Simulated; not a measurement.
# LaMg: LDA, GGA and meta-GGA on one cell, part 2 of 2

How much do pressure and electronic structure of LaMg hang on the functional? The cell is held and solved under LDA, r²SCAN, PBE. Some runs scale the volume too.

Several functionals; a Materials Project cell.

**7. r²SCAN, PAW**

File input.yaml:

```yaml
crystal:
  lattice:
    - [3.97751685, 0.0, 0.0]
    - [0.0, 3.97751685, 0.0]
    - [0.0, 0.0, 3.97751685]
  atoms:
    - { symbol: La, position: [0.5, 0.5, 0.5] }
    - { symbol: Mg, position: [0.0, 0.0, 0.0] }
kpoints:
  mp_grid: { grid: [8, 8, 8] }
  band_path:
    path:
      - [0.0, 0.0, 0.0]
      - [0.0, 0.5, 0.0]
      - [0.5, 0.5, 0.0]
      - [0.0, 0.0, 0.0]
      - [0.5, 0.5, 0.5]
      - [0.0, 0.5, 0.0]
      - [0.5, 0.5, 0.5]
      - [0.5, 0.5, 0.0]
    npoints: 5
scf:
  occupations: { method: fermi_dirac, width: 0.08 }
hamiltonian:
  xc: r2scan
  pseudopotentials: { kind: paw }
output:
  forces: true
  stress: true
  eigenvalues: true
  efg: { contact_densities: true }
```

The program printed (excerpt; [...] marks lines left out):

```text
La: output.efg is read without spin–orbit coupling, which moves field gradients at and beside such atoms by some per cent and up to a factor of two; PAW files take it under magnetization.noncollinear and magnetization.spin_orbit
[...]
Pseudopotentials: kind: paw
Pseudopotential: La, paw, valence charge 11, recommended cutoff 500 eV (meta_gga)
Pseudopotential: Mg, paw, valence charge 10, recommended cutoff 500 eV (meta_gga)
Functional definition: r2SCAN
[...]
Crystal: 2 atoms, lattice volume = 62.927 Å³
Basis set: ecut = 500 eV, 1575 PW (Γ), exchange–correlation on 120×120×120 points (64 copies of the dense FFT grid, shifted against one another)
Bands: 15, of which v1, the nominal top of the filled ones, is band 11 counted from 1 (10 counted from 0)
Symmetry: 48 space group operations
Space group: Pm-3m (ITA 221), of the structure as read, at distance tolerance 4.0e-5 Å
[...]
--- Forces (eV/Å), atoms counted from 1 ---
  atom   1  La     0.00000000    -0.00000000     0.00000000
  atom   2  Mg    -0.00000000     0.00000000     0.00000000
[...]
--- Stress (GPa, compression-positive) ---
        0.196389      -0.000000       0.000000
        0.000000       0.196389       0.000000
        0.000000       0.000000       0.196389
  P = ⅓ Tr σ = 0.1964 GPa (1.964 kbar)
--- PAW observables at the nuclei: V_zz in 10²¹ V/m², potentials from the cell's mean, atoms counted from 1 ---
  atom   1  La V_zz =    -0.000000   η = 0.0000   by run symmetry: forbidden
            electrostatic potential = -9870.831414 V   contact ρ = 2245825.105312 e/Å³
  atom   2  Mg V_zz =    -0.000000   η = 0.0000   by run symmetry: forbidden
            electrostatic potential = -1104.741588 V   contact ρ = 7787.608810 e/Å³
--- Band table (eV; the first three rows and the last of 35) ---
  k-point 0: bands = ["-70.0327", "-35.1323", "-35.1323", "-35.1323", "-25.6889", "-8.7452", "-8.7452", "-8.7452", "3.3652", "7.8963", "7.8963", "10.3157", "10.3157", "10.3157", "10.4185"]
[...]
```

It took 8.6 s on 1 thread, shared host.

Read from it: pressure 0.20 GPa; no gap.

**8. PBE, LAPW**

input.yaml: that of step 7 with these lines changed.

```diff
@@ -24,4 +24,4 @@
 hamiltonian:
-  xc: r2scan
-  pseudopotentials: { kind: paw }
+  xc: pbe
+  pseudopotentials: { kind: all_electron, lapw: { basis_error: 0.00025 } }
 output:
@@ -30,2 +30 @@
   eigenvalues: true
-  efg: { contact_densities: true }
```

The program printed (excerpt; [...] marks lines left out):

```text
LAPW: plane waves up to 6.034 Å⁻¹, error target 2.5e-4 eV per atom; small_component_spin mean_spin; Mg in spheres of 1.559 Å, 10 of its electrons in bands, Dirac shells []; La in spheres of 1.886 Å, 27 of its electrons in bands, Dirac shells []
[...]
[... 3 set-up lines as earlier in the session ...]
Functional definition: PBE
[...]
Crystal: 2 atoms, lattice volume = 62.927 Å³
Basis set: ecut = 138.71459705898744 eV, 251 PW (Γ), exchange–correlation at level 2
Bands: 23, of which v1, the nominal top of the filled ones, is band 19 counted from 1 (18 counted from 0)
[... 2 set-up lines as earlier in the session ...]
k-points: 35 of 512
[...]
the basis was enlarged: its passes take 193.0 KiB over the memory plan, 1 of 1 planned eigensolver slots
[...]
SCF iter   9: F=-236559.840921 eV  HF=-236559.840921 eV  |F-HF|=3.87e-8  |Δ(HF+E_count)|=   1.14e-8  Δρ=6.01e-6  dr2=6.12e-8  ethr=3.86e-10  ⟨swp⟩=3.0  Hψ=2721  notcnv=0
[...]
NSCF: frozen V_eff on 36 k-points
SCF converged after 9 iterations
Free energy (F): -236559.840921 eV
[...]
E sigma→0 (E₀):  -236559.814066 eV
Entropy (-TS):   -0.053709 eV (-26.855 meV/atom)
Fermi energy:    10.044475 eV
[...]
--- Forces (eV/Å), atoms counted from 1 ---
  atom   1  La    -0.00000000     0.00000000     0.00000000
  atom   2  Mg    -0.00000000     0.00000000     0.00000000
[...]
--- Stress (GPa, compression-positive) ---
       -0.143361       0.000000       0.000000
        0.000000      -0.143361       0.000000
        0.000000       0.000000      -0.143361
  P = ⅓ Tr σ = -0.1434 GPa (-1.434 kbar)
--- Band table (eV; the first three rows and the last of 35) ---
[... band rows left out ...]
[...]
```

Run time: 7.5 s. Hardware: 1 thread, shared host.

This run gives: pressure -0.14 GPa; no gap.

**9. PBE, PAW**

input.yaml: that of step 8 with these lines changed.

```diff
@@ -25,3 +25,3 @@
   xc: pbe
-  pseudopotentials: { kind: all_electron, lapw: { basis_error: 0.00025 } }
+  pseudopotentials: { kind: paw }
 output:
@@ -30 +30,2 @@
   eigenvalues: true
+  efg: { contact_densities: true }
```

The program printed (excerpt; [...] marks lines left out):

```text
La: output.efg is read without spin–orbit coupling, which moves field gradients at and beside such atoms by some per cent and up to a factor of two; PAW files take it under magnetization.noncollinear and magnetization.spin_orbit
[...]
[... 4 set-up lines as earlier in the session ...]
[...]
Crystal: 2 atoms, lattice volume = 62.927 Å³
Basis set: ecut = 420 eV, 1237 PW (Γ), exchange–correlation on 54×54×54 points (8 copies of the dense FFT grid, shifted against one another)
Bands: 15, of which v1, the nominal top of the filled ones, is band 11 counted from 1 (10 counted from 0)
[... 2 set-up lines as earlier in the session ...]
k-points: 35 of 512
[...]
--- Forces (eV/Å), atoms counted from 1 ---
  atom   1  La     0.00000000    -0.00000000     0.00000000
  atom   2  Mg     0.00000000    -0.00000000    -0.00000000
[...]
--- Stress (GPa, compression-positive) ---
       -0.149320      -0.000000      -0.000000
        0.000000      -0.149320       0.000000
        0.000000       0.000000      -0.149320
  P = ⅓ Tr σ = -0.1493 GPa (-1.493 kbar)
--- PAW observables at the nuclei: V_zz in 10²¹ V/m², potentials from the cell's mean, atoms counted from 1 ---
  atom   1  La V_zz =    -0.000000   η = 0.0000   by run symmetry: forbidden
            electrostatic potential = -9871.719798 V   contact ρ = 2247100.809337 e/Å³
  atom   2  Mg V_zz =    -0.000000   η = 0.0000   by run symmetry: forbidden
            electrostatic potential = -1103.818726 V   contact ρ = 7802.690114 e/Å³
--- Band table (eV; the first three rows and the last of 35) ---
  k-point 0: bands = ["-67.1697", "-33.9250", "-33.9250", "-33.9250", "-24.5746", "-8.0507", "-8.0507", "-8.0507", "3.5840", "7.8213", "7.8213", "9.9189", "9.9189", "9.9189", "9.9882"]
[...]
```

It took 4 s on 1 thread, shared host.

Result: pressure -0.15 GPa; no gap.

**10. PBE, LAPW, volume × 0.96**

File input.yaml:

```yaml
crystal:
  lattice:
    - [3.9237600325, 0.0, 0.0]
    - [0.0, 3.9237600325, 0.0]
    - [0.0, 0.0, 3.9237600325]
  atoms:
    - { symbol: La, position: [0.5, 0.5, 0.5] }
    - { symbol: Mg, position: [0.0, 0.0, 0.0] }
kpoints:
  mp_grid: { grid: [8, 8, 8] }
scf:
  occupations: { method: fermi_dirac, width: 0.08 }
hamiltonian:
  xc: pbe
  pseudopotentials: { kind: all_electron, lapw: { basis_error: 0.00025 } }
output:
  forces: true
  stress: true
  eigenvalues: true
```

The program printed (excerpt; [...] marks lines left out):

```text
LAPW: plane waves up to 6.129 Å⁻¹, error target 2.5e-4 eV per atom; small_component_spin mean_spin; Mg in spheres of 1.542 Å, 10 of its electrons in bands, Dirac shells []; La in spheres of 1.856 Å, 27 of its electrons in bands, Dirac shells []
[...]
[... 4 set-up lines as earlier in the session ...]
[...]
Crystal: 2 atoms, lattice volume = 60.410 Å³
Basis set: ecut = 143.12505198385125 eV, 251 PW (Γ), exchange–correlation at level 2
Bands: 23, of which v1, the nominal top of the filled ones, is band 19 counted from 1 (18 counted from 0)
[... 2 set-up lines as earlier in the session ...]
k-points: 35 of 512
[...]
the basis was enlarged: its passes take 193.0 KiB over the memory plan, 1 of 1 planned eigensolver slots
[...]
SCF iter   9: F=-236559.832092 eV  HF=-236559.832092 eV  |F-HF|=4.29e-8  |Δ(HF+E_count)|=   8.50e-9  Δρ=6.49e-6  dr2=6.59e-8  ethr=4.09e-10  ⟨swp⟩=3.0  Hψ=2717  notcnv=0
[...]
SCF converged after 9 iterations
Free energy (F): -236559.832092 eV
[...]
E sigma→0 (E₀):  -236559.806364 eV
Entropy (-TS):   -0.051455 eV (-25.727 meV/atom)
Fermi energy:    10.542069 eV
[...]
--- Forces (eV/Å), atoms counted from 1 ---
  atom   1  La    -0.00000000     0.00000000     0.00000000
  atom   2  Mg     0.00000000     0.00000000     0.00000000
[...]
--- Stress (GPa, compression-positive) ---
        1.311116       0.000000       0.000000
        0.000000       1.311116       0.000000
        0.000000       0.000000       1.311116
  P = ⅓ Tr σ = 1.3111 GPa (13.111 kbar)
--- Band table (eV; the first three rows and the last of 35) ---
[... band rows left out ...]
[...]
```

Wall time 5.9 s (1 thread, shared host).

Read from it: pressure 1.31 GPa; no gap.

**11. PBE, PAW, volume × 0.96**

input.yaml: that of step 10 with these lines changed.

```diff
@@ -14,3 +14,3 @@
   xc: pbe
-  pseudopotentials: { kind: all_electron, lapw: { basis_error: 0.00025 } }
+  pseudopotentials: { kind: paw }
 output:
@@ -19 +19,2 @@
   eigenvalues: true
+  efg: { contact_densities: true }
```

The program printed (excerpt; [...] marks lines left out):

```text
La: output.efg is read without spin–orbit coupling, which moves field gradients at and beside such atoms by some per cent and up to a factor of two; PAW files take it under magnetization.noncollinear and magnetization.spin_orbit
[...]
[... 4 set-up lines as earlier in the session ...]
[...]
Crystal: 2 atoms, lattice volume = 60.410 Å³
Basis set: ecut = 420 eV, 1189 PW (Γ), exchange–correlation on 54×54×54 points (8 copies of the dense FFT grid, shifted against one another)
Bands: 15, of which v1, the nominal top of the filled ones, is band 11 counted from 1 (10 counted from 0)
[... 2 set-up lines as earlier in the session ...]
k-points: 35 of 512
[...]
--- Forces (eV/Å), atoms counted from 1 ---
  atom   1  La     0.00000000    -0.00000000    -0.00000000
  atom   2  Mg     0.00000000    -0.00000000     0.00000000
[...]
--- Stress (GPa, compression-positive) ---
        1.303436       0.000000       0.000000
       -0.000000       1.303436       0.000000
        0.000000       0.000000       1.303436
  P = ⅓ Tr σ = 1.3034 GPa (13.034 kbar)
--- PAW observables at the nuclei: V_zz in 10²¹ V/m², potentials from the cell's mean, atoms counted from 1 ---
  atom   1  La V_zz =    +0.000000   η = 0.0000   by run symmetry: forbidden
            electrostatic potential = -9872.353639 V   contact ρ = 2247102.572972 e/Å³
  atom   2  Mg V_zz =    -0.000000   η = 0.0000   by run symmetry: forbidden
            electrostatic potential = -1104.403600 V   contact ρ = 7802.872298 e/Å³
--- Band table (eV; the first three rows and the last of 35) ---
  k-point 0: bands = ["-66.6835", "-33.4389", "-33.4389", "-33.4389", "-24.0507", "-7.5144", "-7.5144", "-7.5144", "3.9475", "8.1914", "8.1914", "10.4469", "10.4469", "10.4469", "10.5188"]
[...]
```

It took 3.2 s on 1 thread, shared host.

This run gives: pressure 1.30 GPa; no gap.

**12. Functionals side by side**

| run | pressure (GPa) | SCF cycles, all passes |
| --- | --- | --- |
| LDA, LAPW | -2.89 | 9 |
| LDA, PAW | -2.91 | 6 |
| LDA, LAPW, volume × 0.96 | -1.64 | 9 |
| LDA, PAW, volume × 0.96 | -1.67 | 6 |
| r²SCAN, LAPW | 0.21 | 9 |
| r²SCAN, PAW | 0.20 | 7 |
| PBE, LAPW | -0.14 | 9 |
| PBE, PAW | -0.15 | 6 |
| PBE, LAPW, volume × 0.96 | 1.31 | 9 |
| PBE, PAW, volume × 0.96 | 1.30 | 6 |

**13. Results**

This closing draws on all 2 parts.

```
                          quantity      value
              pressure, LDA (LAPW)  -2.89 GPa
              pressure, PBE (LAPW)  -0.14 GPa
           pressure, r²SCAN (LAPW)   0.21 GPa
pressure, LDA, LAPW, volume × 0.96  -1.64 GPa
pressure, PBE, LAPW, volume × 0.96   1.31 GPa
```

In words: At the same cell the pressure rises in the order LDA (-2.9 GPa) < PBE (-0.1 GPa) < r²SCAN (0.2 GPa) (LAPW): the lower it is, the smaller the cell that the functional wants. A straight line through the two PBE volumes puts zero pressure near 31.34 Å³/atom. Over the pairs set side by side here (LDA, LDA, r²SCAN, PBE, PBE), PAW stays within 0.02 GPa of LAPW. Spin-orbit coupling is left out, though the cell holds La; in elements this heavy it can shift bands and gaps by tenths of an eV.
